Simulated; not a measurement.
Input and command of a plane-wave DFT calculation:

```yaml
crystal:
  lattice:
    - [4.7645780085, -1.6883002601, 0.0003402961]
    - [4.7645780085, 1.6883002601, 0.0003402961]
    - [-3.9022418728, 0.0, 6.854249107]
  atoms:
    - { symbol: Nb, position: [0.8248583374, 0.861525004, 0.3041765916] }
    - { symbol: Nb, position: [0.138474996, 0.1751416626, 0.6958234084] }
    - { symbol: As, position: [0.1231490442, 0.1598157108, 0.0285135331] }
    - { symbol: As, position: [0.8401842892, 0.8768509558, 0.9714864669] }
    - { symbol: As, position: [0.5765242144, 0.6131908811, 0.3932131535] }
    - { symbol: As, position: [0.3868091189, 0.4234757856, 0.6067868465] }
basis:
  ecutwfc: 420
kpoints:
  mp_grid: { grid: [16, 16, 8] }
hamiltonian:
  xc: pbe
scf:
  occupations: { method: gaussian, width: 0.15 }
output:
  forces: true
  stress: true
  eigenvalues: true
```

```bash
dft run input.yaml --threads 1 --pin off --max-ram 2560MiB --backend cpu --events-out ev --progress --plain --runs-dir out
```

Processor: Intel(R) Xeon(R) Platinum 8488C (Sapphire Rapids), 1 thread, on a host shared with other jobs.

Task: How long does it run, and how much memory does it take?

Result: About 110 s on 1 thread of Intel(R) Xeon(R) Platinum 8488C (Sapphire Rapids) (shared host), peak memory 2 GiB. It solves 52 bands at 554 k points (the mesh reduced by the symmetry that the task leaves, which can be less than the crystal's) with about 2165 plane waves, in 7 SCF iterations.
